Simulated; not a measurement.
What is wrong with this input? (C)

The input below was meant for crystalline C, with PBE, plane waves and PAW. Its settings were carried over from an input for a code that works in rydberg.

```yaml
crystal:
  lattice:
    - [0.0, 2.127, 3.348]
    - [1.228, 0.0, 3.348]
    - [1.228, 2.127, 0.0]
  atoms:
    - { symbol: C, position: [0.16667, 0.83333, 0.16667] }
    - { symbol: C, position: [0.83333, 0.16667, 0.83333] }
basis:
  ecutwfc: 40
kpoints:
  mp_grid: { grid: [14, 14, 14] }
hamiltonian:
  xc: pbe
scf:
  occupations: { method: gaussian, width: 0.02 }
output:
  forces: true
  stress: true
  eigenvalues: true
```

From the log (HF is the Harris–Foulkes energy, dr2 the density residual in eV):

```text
Pseudopotential: C, paw, valence charge 4, recommended cutoff 420 eV (normal)
Crystal: 2 atoms, lattice volume = 17.490 Å³
Basis set: ecut = 40 eV, 13 PW (Γ), exchange–correlation on 18×16×16 points (8 copies of the dense FFT grid, shifted against one another)
Bands: 7, of which v1, the nominal top of the filled ones, is band 4 counted from 1 (3 counted from 0)
Symmetry: 8 space group operations
Space group: Fmmm (ITA 69), of the structure as read, at distance tolerance 2.6e-5 Å
k-points: 428 of 2744
Initial density: superposition of atomic densities, corrected by the library's trained network
SCF iter   1: HF=-457.655388 eV  Δρ=3.56e-1  dr2=2.60e1
SCF iter   2: HF=-443.273121 eV  Δρ=5.47e-2  dr2=1.12e0
SCF iter   3: HF=-442.983035 eV  Δρ=1.55e-2  dr2=4.96e-2
SCF iter   4: HF=-442.940493 eV  Δρ=2.80e-3  dr2=2.92e-3
SCF iter   5: HF=-442.939513 eV  Δρ=2.01e-4  dr2=1.45e-5
SCF iter   6: HF=-442.928976 eV  Δρ=7.46e-5  dr2=1.19e-6  trunc=2
SCF iter   7: HF=-442.928976 eV  Δρ=4.87e-5  dr2=6.07e-7
SCF iter   8: F=-442.928976 eV  HF=-442.928976 eV  Δρ=3.84e-6  dr2=1.92e-9
SCF 1 converged in 8 iterations: F = -442.928976 eV  dr2 = 1.92e-9
SCF converged after 8 iterations
Free energy (F): -442.928976 eV
E sigma→0 (E₀):  -442.928946 eV
Entropy (-TS):   -0.000061 eV (-0.031 meV/atom)
Fermi energy:    14.455591 eV
--- Forces (eV/Å), atoms counted from 1 ---
  atom   1  C      0.00000000     0.05852480     0.00000000
  atom   2  C      0.00000000    -0.05852480     0.00000000
--- Stress (GPa, compression-positive) ---
      274.781457       0.000000       0.000000
        0.000000     272.544803       0.000000
        0.000000       0.000000    -726.439155
  P = ⅓ Tr σ = -59.7043 GPa (-597.043 kbar)
```

Task: The run finished without an error. What is wrong all the same?

Result: The fault is a cutoff meant in rydberg typed as eV. A bare number is read in eV; 1 Ry is 13.606 eV. The cure is a cutoff in eV, here the recommended one.

Mended input, as a difference:

```diff
 basis:
-  ecutwfc: 40
+  ecutwfc: 420
```

The mended run converges, with a largest force of 0.031 eV/Å, a pressure of 4.60 GPa. The faulty run's energy lay 29.46 eV per atom higher.

This form isn't the element's structure at ambient conditions.

Time and hardware: of two timed runs behind this (PBE single point; inputs of 2 atoms), the shorter took 0.96 s of wall time and the longer 5.3 s, on 2 threads (processor not recorded). The program was a development build.
